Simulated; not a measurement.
A relaxation computed with an electronic-structure code, from input to last step.

```yaml
crystal:
  lattice:
    - [4.8595653998, 0.0, 0.0]
    - [0.0, 4.8595653998, 0.0]
    - [0.0, 0.0, 4.8595653998]
  atoms:
    - { symbol: Cs, position: [0.5, 0.5, 0.5] }
    - { symbol: Pb, position: [0.0, 0.0, 0.0] }
    - { symbol: F, position: [0.5, 0.0, 0.0] }
    - { symbol: F, position: [0.0, 0.5, 0.0] }
    - { symbol: F, position: [0.0, 0.0, 0.5] }
basis:
  ecutwfc: 420
kpoints:
  mp_grid: { grid: [6, 6, 6] }
hamiltonian:
  xc: pbe
scf:
  occupations: { method: gaussian, width: 0.02 }
output:
  forces: true
  stress: true
  eigenvalues: true
relax:
  adjacent_minimum: "off"
  f_tol: 0.008
  max_steps: 50
  cell: { stress_tol: 0.08, p_target: 3.0 }
```

```bash
dft run input.yaml --threads 1 --pin off --max-ram 2560MiB --backend cpu --events-out ev --progress --plain --runs-dir out
```

Computed with an electronic-structure code, DFT PBE, scalar-relativistic, plane waves, PAW.

Of 6 frames 5 are shown, positions in Å and forces in eV/Å; the SCF threshold varies from step to step. Steps run on the plane waves of an earlier cell, with a Pulay correction in the pressure. The basis is chosen afresh for the last frame, the zero of the energies, and at times for earlier ones too; energy and pressure step there, also at an unchanged geometry. The relaxation lowers the enthalpy F + PV at the target pressure, so the free energy itself can rise.

```xyz
5
Lattice="4.8596 0.0000 0.0000 0.0000 4.8596 0.0000 0.0000 0.0000 4.8596" Properties=species:S:1:pos:R:3:forces:R:3 pbc="T T T" step=1 free_energy_over_end_meV_per_atom=-10.70 pressure_GPa=1.19
Cs    2.4298    2.4298    2.4298    0.0000    0.0000    0.0000
Pb    0.0000    0.0000    0.0000    0.0000    0.0000    0.0000
F     2.4298    0.0000    0.0000    0.0000    0.0000    0.0000
F     0.0000    2.4298    0.0000    0.0000    0.0000    0.0000
F     0.0000    0.0000    2.4298    0.0000    0.0000    0.0000
5
Lattice="4.7747 0.0000 0.0000 0.0000 4.7747 0.0000 0.0000 0.0000 4.7747" Properties=species:S:1:pos:R:3:forces:R:3 pbc="T T T" step=2 free_energy_over_end_meV_per_atom=5.77 pressure_GPa=4.03
Cs    2.3874    2.3874    2.3874    0.0000    0.0000    0.0000
Pb    0.0000    0.0000    0.0000    0.0000    0.0000    0.0000
F     2.3874    0.0000    0.0000    0.0000    0.0000    0.0000
F     0.0000    2.3874    0.0000    0.0000    0.0000    0.0000
F     0.0000    0.0000    2.3874    0.0000    0.0000    0.0000
5
Lattice="4.8049 0.0000 0.0000 0.0000 4.8049 0.0000 0.0000 0.0000 4.8049" Properties=species:S:1:pos:R:3:forces:R:3 pbc="T T T" step=3 free_energy_over_end_meV_per_atom=-2.41 pressure_GPa=2.95
Cs    2.4024    2.4024    2.4024    0.0000    0.0000    0.0000
Pb    0.0000    0.0000    0.0000    0.0000    0.0000    0.0000
F     2.4024    0.0000    0.0000    0.0000    0.0000    0.0000
F     0.0000    2.4024    0.0000    0.0000    0.0000    0.0000
F     0.0000    0.0000    2.4024    0.0000    0.0000    0.0000
5
Lattice="4.8049 0.0000 0.0000 0.0000 4.8049 0.0000 0.0000 0.0000 4.8049" Properties=species:S:1:pos:R:3:forces:R:3 pbc="T T T" step=4 free_energy_over_end_meV_per_atom=-1.16 pressure_GPa=2.83
Cs    2.4024    2.4024    2.4024    0.0000    0.0000    0.0000
Pb    0.0000    0.0000    0.0000    0.0000    0.0000    0.0000
F     2.4024    0.0000    0.0000    0.0000    0.0000    0.0000
F     0.0000    2.4024    0.0000    0.0000    0.0000    0.0000
F     0.0000    0.0000    2.4024    0.0000    0.0000    0.0000
5
Lattice="4.8000 0.0000 0.0000 0.0000 4.8000 0.0000 0.0000 0.0000 4.8000" Properties=species:S:1:pos:R:3:forces:R:3 pbc="T T T" step=6 free_energy_over_end_meV_per_atom=0.00 pressure_GPa=2.99
Cs    2.4000    2.4000    2.4000    0.0000    0.0000    0.0000
Pb    0.0000    0.0000    0.0000    0.0000    0.0000    0.0000
F     2.4000    0.0000    0.0000    0.0000    0.0000    0.0000
F     0.0000    2.4000    0.0000    0.0000    0.0000    0.0000
F     0.0000    0.0000    2.4000    0.0000    0.0000    0.0000
```

It took 27 s on 1 thread of Arm Neoverse V1, with other jobs on the host, peak memory 0.4 GiB.

Spin–orbit coupling is left out, which can shift energies with elements as heavy as these.